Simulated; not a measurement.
## YRh: course of a relaxation

Method: DFT PBE, scalar-relativistic, plane waves, PAW. Settings: 420 eV cutoff, 12×12×12 k-mesh, Gaussian smearing of 0.10 eV, no spin polarisation.

What was changed in InRh: In → Y on all its sites, cell and atoms relaxed.

Input:

```yaml
crystal:
  lattice:
    - [3.4284306125, 0.0, 0.0]
    - [0.0, 3.4284306125, 0.0]
    - [0.0, 0.0, 3.4284306125]
  atoms:
    - { symbol: "Y", position: [0.5, 0.5, 0.5] }
    - { symbol: Rh, position: [0.0, 0.0, 0.0] }
basis:
  ecutwfc: 420
kpoints:
  mp_grid: { grid: [12, 12, 12] }
hamiltonian:
  xc: pbe
scf:
  occupations: { method: gaussian, width: 0.1 }
output:
  forces: true
  stress: true
  eigenvalues: true
relax:
  adjacent_minimum: "off"
  f_tol: 0.01
  max_steps: 60
  cell: { stress_tol: 0.1 }
```

F is the free energy. Steps run on the plane waves of an earlier cell, but the last one, and at times one on the way, on a freshly chosen basis, so a repeated geometry can differ a little in energy.

Steps:

```json
{"step": "1", "F − F(1) (eV)": "0.0000", "largest force component (eV/Å)": "0.000", "V (Å³/atom)": "20.149", "P (GPa)": "0.53"}
{"step": "2", "F − F(1) (eV)": "0.0004", "largest force component (eV/Å)": "0.000", "V (Å³/atom)": "20.381", "P (GPa)": "-0.72"}
{"step": "3", "F − F(1) (eV)": "-0.0003", "largest force component (eV/Å)": "0.000", "V (Å³/atom)": "20.247", "P (GPa)": "-0.01"}
{"step": "4", "F − F(1) (eV)": "-0.0003", "largest force component (eV/Å)": "0.000", "V (Å³/atom)": "20.247", "P (GPa)": "-0.01"}
```

Relaxed structure:

```cif
data_structure
_symmetry_space_group_name_H-M 'P 1'
_symmetry_Int_Tables_number 1
_cell_length_a 3.4340
_cell_length_b 3.4340
_cell_length_c 3.4340
_cell_angle_alpha 90.000
_cell_angle_beta 90.000
_cell_angle_gamma 90.000
_cell_volume 40.49
loop_
_atom_site_label
_atom_site_type_symbol
_atom_site_fract_x
_atom_site_fract_y
_atom_site_fract_z
_atom_site_occupancy
Y1 Y 0.50000 0.50000 0.50000 1
Rh1 Rh 0.00000 0.00000 0.00000 1
```

It takes space group Pm-3m (No. 221, cubic). Conventional cell: a = 3.434 Å, b = 3.434 Å, c = 3.434 Å, α = 90.00°, β = 90.00°, γ = 90.00°. Y (site symmetry m-3m) is surrounded by 8 Rh at 2.97 Å. Rh (site symmetry m-3m) is surrounded by 8 Y at 2.97 Å.

The run converged. The run took roughly 12 core-seconds.